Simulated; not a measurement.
**LaSe: strain and displacement**

```
La Se
1.0
     0.00000    3.02400    3.02400
     3.02400    0.00000    3.02400
     3.02400    3.02400    0.00000
La Se
1 1
Direct
  0.00000 0.00000 0.00000
  0.50000 0.50000 0.50000
```

Atoms are numbered in the order listed.

Conventional cell: a = 6.048 Å, b = 6.048 Å, c = 6.048 Å, α = 90.00°, β = 90.00°, γ = 90.00°. La (atom 1) is surrounded by 6 Se at 3.02 Å. Se (atom 2) has 6 La at 3.02 Å as nearest neighbours.

The cell is COD entry 1537354, as deposited and not checked against the literature; nothing was relaxed.

No spin–orbit coupling, which matters for the heavy atoms here.

Computed with an electronic-structure code, DFT, PBEsol, all-electron PAW with datasets made for the crystal, scalar-relativistic.

The runs use a Γ-centred 7×7×7 k mesh, Fermi–Dirac smearing of 0.02 eV, cutoff 260 eV (chosen by the program for this cell), no spin polarisation.

The unchanged cell is at -1.00 GPa.

In a metal, stresses and small energies carry noise from the k mesh.

x, y and z are the Cartesian axes of the cell as listed; fractional coordinates follow a strain, and an engineering shear is twice the off-diagonal strain component.

One change gave: energy change under 1 meV/atom; stress change (xx, yy, zz, yz, xz, xy) -0.01, -0.01, -0.01, -0.20, -0.20, -0.20 GPa, compression positive. Which change was it?
A. equal xy, yz and zx engineering shear strains of +1 %
B. equal xy, yz and zx engineering shear strains of -2 %
C. equal xy, yz and zx engineering shear strains of -1 %
D. equal xy, yz and zx engineering shear strains of +2 %

D. For equal xy, yz and zx engineering shear strains of -2 %: energy change +1 meV/atom; stress change (xx, yy, zz, yz, xz, xy) -0.01, -0.01, -0.01, 0.30, 0.30, 0.30 GPa, compression positive. For equal xy, yz and zx engineering shear strains of -1 %: energy change under 1 meV/atom; stress change (xx, yy, zz, yz, xz, xy) -0.01, -0.01, -0.01, 0.11, 0.11, 0.11 GPa, compression positive. For equal xy, yz and zx engineering shear strains of +1 %: energy change under 1 meV/atom; stress change (xx, yy, zz, yz, xz, xy) 0.00, 0.00, 0.00, -0.07, -0.07, -0.07 GPa, compression positive.

Timing: 5 timed runs behind this (inputs of 2 atoms) needed 5.9 to 18 s of wall time each (median 6 s), on one thread of Arm Neoverse V1 or Intel Xeon 6975P-C (Granite Rapids). Launch command: `dft run input.yaml --threads 1 --pin off --max-ram 3072MiB --backend cpu --events-out ev --progress --plain --runs-dir out`. The hosts were shared, and the program was a development build.
